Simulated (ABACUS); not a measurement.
BeTe: equation of state with PBE

BeTe:

```xyz
2
Lattice="0.0000 2.7700 2.7700 2.7700 0.0000 2.7700 2.7700 2.7700 0.0000" Properties=species:S:1:pos:R:3 pbc="T T T"
Te    4.1550    4.1550    4.1550
Be    0.0000    0.0000    0.0000
```

| Quantity | Value |
| --- | --- |
| Program | ABACUS 3.10.1 |
| Task | equation of state |
| Functional | PBE |
| Potentials or basis | SPMS ONCV 1.0 PBE |
| Cutoff | 1361 eV |
| Density cutoff | 5442 eV |
| Basis | DZP LCAO (the cutoffs set its grid) |
| k mesh | 7 × 7 × 7 |
| Occupations | fermi-dirac, width 0.05 eV |
| Spin | no spin polarisation |
| Orbital files | Te Te_confined-atom_8au_2s2p2d.orb, Be Be_confined-atom_7au_3s1p.orb |
| Radial cutoff of the potentials (pseudo_rcut) | 10 bohr |
| SCF threshold on the density | 1e-07 |
| Max SCF steps | 100 |
| Eigensolver | genelpa |
| Mixing | broyden |
| Mixing share | 0.7 |
| Symmetry key | 1 |
| Bands | 14 |

```
Equilibrium volume : 23.23 Å³/atom (rough: see the caveat)
Bulk modulus       : 57 GPa (rough)
```

Energy against volume, from the lowest point:
| volume (Å³/atom) | energy (meV/atom) |
| --- | --- |
| 19.979 | 99.71 |
| 20.829 | 48.88 |
| 21.679 | 16.69 |
| 22.529 | 0.00 |

All runs of the series together: 9.4 s on 4 threads of Intel(R) Xeon(R) 6975P-C (Granite Rapids), on a shared host.

Caveat: the atomic orbitals were generated for these runs and aren't a published set; the minimum lies near or beyond the end of the volumes run; the basis of atomic orbitals isn't converged, which shifts pressures, moduli and gaps. Spin-orbit coupling is left out, which matters for the levels of Te.
